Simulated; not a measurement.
Runs of the program on Te2Mo. The cell holds a slab with vacuum, 9 atoms: a = 3.562 Å, b = 3.562 Å, c = 31.563 Å, α = 90.00°, β = 90.00°, γ = 120.00°.

```csv
task,level,U,cell,cutoff (eV),hubbard projectors,double counting,gap on the mesh (eV),largest force (eV/Å)
single point,r2SCAN+U,Mo d U = 3 eV,as given,500,ortho-atomic (the default),fll (the default),(b),0.08
single point,r2SCAN+U,Mo d U = 5 eV,as given,500,ortho-atomic (the default),fll (the default),(a),0.13
relaxation of cell and atoms,BLYP,-,relaxed,420,-,-,1.17,0.01
single point,r2SCAN+U,Mo d U = 8 eV,as given,500,ortho-atomic (the default),fll (the default),1.28,(c)
single point,r2SCAN+U,Mo d U = 6 eV,as given,500,ortho-atomic (the default),fll (the default),0.93,0.20
```

Alike in all rows: potentials or basis built-in PAW; no spin polarisation; k mesh 7 × 7 × 1; smearing fermi-dirac 0.05 eV.

Estimate the missing entries.

(a) 1.15; (b) 1.25; (c) 0.11.

Caveats: odd divisions of the mesh miss points on the zone boundary, where band edges often lie, so the gap on the mesh can be too wide; spin-orbit coupling is left out, which moves the levels of the heavy elements; the PAW data sets come from PBE, with cores solved anew for the run's functional, which leaves a small shift of forces and pressure; the U is typed as a test and isn't derived for this compound (some runs); the plane-wave basis is chosen anew once the cell has moved, so the energies of steps on either side of that aren't comparable (some runs); without dispersion, layers of such crystals drift apart on relaxing, which shifts levels and gaps (some runs).

A k mesh can miss the band edges, and the runs leave out spin-orbit coupling on Mo, Te.

Wall time of the runs with 9 atoms in the input: r2SCAN+U single point (4 runs), 20 s to 3.6 min each; BLYP cell relaxation, 2.7 min. They ran on 4 threads of Arm Neoverse V1. Launch command: `dft run input.yaml --threads 4 --pin off --max-ram 11264MiB --backend cpu --events-out ev --progress --plain --runs-dir out`. Each time covers all that its run computed. The hosts were shared, and the program was a development build.
